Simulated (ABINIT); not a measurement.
The system is HfSeS.

```
Hf Se S
1.0
     3.70204    0.00000    0.00000
    -1.85102    3.20606    0.00000
     0.00000    0.00000    6.28316
Hf Se S
1 1 1
Direct
  0.00000 0.00000 0.98812
  0.33333 0.66667 0.24248
  0.66667 0.33333 0.76939
```

The cell comes from a database or a generator and needn't be the stable form of this composition.

Base run:

```yaml
Program: ABINIT 10.8.3 (patched build)
Functional: PBEsol
Potentials_or_basis: JTH PAW PBE v2.0
Cutoff: 544 eV
k_mesh: 8 × 8 × 5
Occupations: fermi-dirac, width 0.05 eV
Spin: no spin polarisation
```

Its results: band gap on the k mesh 0.74 eV, indirect (least direct gap 1.58 eV); pressure -1.6 GPa; largest force 0.072 eV/Å.

**Question.** The run is repeated on the same cell with these changes: functional from PBEsol to r2SCAN; cutoff from 544 eV to 653 eV; fine-grid cutoff from 1088.46 eV to 1251.72 eV. What comes out?

**Answer.** Band gap on the k mesh 1.15 eV, indirect (least direct gap 1.97 eV); pressure 0.4 GPa; largest force 0.049 eV/Å.

Caveats: the PAW data sets were made with another functional, which shifts forces and pressure a little; spin-orbit coupling is left out, which moves the levels of the heavy elements; this functional lacks dispersion, which binds the layers, so the pressure and a relaxed spacing across them are unreliable (some runs).

Wall time of the runs with 3 atoms in the input: PBEsol band structure, 2.1 min; r2SCAN band structure, 8.5 min. They ran on one thread of Arm Neoverse V2. Launch command: `abinit run.abi > log 2>&1`. Each time covers all that its run computed. The hosts were shared with other jobs.
